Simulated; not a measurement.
**HgPd: a single-point run**

Wanted: a converged single-point run for HgPd, and a check of what comes out. The structure is shown as the input types it.

Method: DFT, PBE, PAW with the program's default frozen-core files, scalar-relativistic (as first typed).

## Step 1: The structure to begin with

It takes space group P4/mmm (No. 123, tetragonal). The conventional cell has a = 3.030 Å, b = 3.030 Å, c = 3.692 Å, α = 90.00°, β = 90.00°, γ = 90.00°. Hg (site symmetry 4/mmm) has 8 Pd at 2.83 Å and 4 Hg at 3.03 Å as nearest neighbours. Around Pd (site symmetry 4/mmm) lie 8 Hg at 2.83 Å and 4 Pd at 3.03 Å.

Structure file:

```cif
data_structure
_symmetry_space_group_name_H-M 'P 1'
_symmetry_Int_Tables_number 1
_cell_length_a 3.0300
_cell_length_b 3.0300
_cell_length_c 3.6920
_cell_angle_alpha 90.000
_cell_angle_beta 90.000
_cell_angle_gamma 90.000
_cell_volume 33.89
loop_
_atom_site_label
_atom_site_type_symbol
_atom_site_fract_x
_atom_site_fract_y
_atom_site_fract_z
_atom_site_occupancy
Hg1 Hg 0.00000 0.00000 0.00000 1
Pd1 Pd 0.50000 0.50000 0.50000 1
```

## Step 2: Running it

input.yaml

```yaml
crystal:
  lattice:
    - [3.0299525574, 0.0, 0.0]
    - [0.0, 3.0299525574, 0.0]
    - [0.0, 0.0, 3.692]
  atoms:
    - { symbol: Hg, position: [0.0, 0.0, 0.0] }
    - { symbol: Pd, position: [0.5, 0.5, 0.5] }
kpoints:
  mp_grid: { grid: [11, 10, 10] }
  band_path:
    path:
      - [0.0, 0.0, 0.0]
      - [0.0, 0.5, 0.0]
      - [0.5, 0.5, 0.0]
      - [0.0, 0.0, 0.0]
      - [0.0, 0.0, 0.5]
      - [0.0, 0.5, 0.5]
      - [0.5, 0.5, 0.5]
      - [0.0, 0.0, 0.5]
      - [0.0, 0.5, 0.0]
    npoints: 14
scf:
  occupations: { method: fermi_dirac, width: 0.05 }
  max_iter: 50
hamiltonian:
  xc: pbe
  pseudopotentials: { kind: paw }
output:
  forces: true
  stress: true
  eigenvalues: true
  efg: { contact_densities: true }
  populations: true
```

Started as:

```console
dft run input.yaml --threads 1 --pin off --max-ram 2048MiB --backend cpu --events-out ev --progress --plain --runs-dir out
```

What happens when this is run?

The program finished normally, with warnings (gradients without spin orbit, symmetry narrowed by mesh). Its log warns: «crystal.symmetry: narrowed to the stabiliser of the k-point mesh — unitary ops 16 → 8; excluded 8 operations that carry a point of the 11×10×10 mesh (shift [0, 0 ...»

Look at the input: kpoints.mp_grid.grid is [11, 10, 10]. The mesh has lower symmetry than the crystal, so equivalent directions are sampled differently.

To check: set kpoints.mp_grid.grid to [11, 11, 9].

Of two timed runs behind this (inputs of 2 atoms), the shorter took 13 s of wall time and the longer 20 s, on one thread (processor not recorded). The program was a development build.
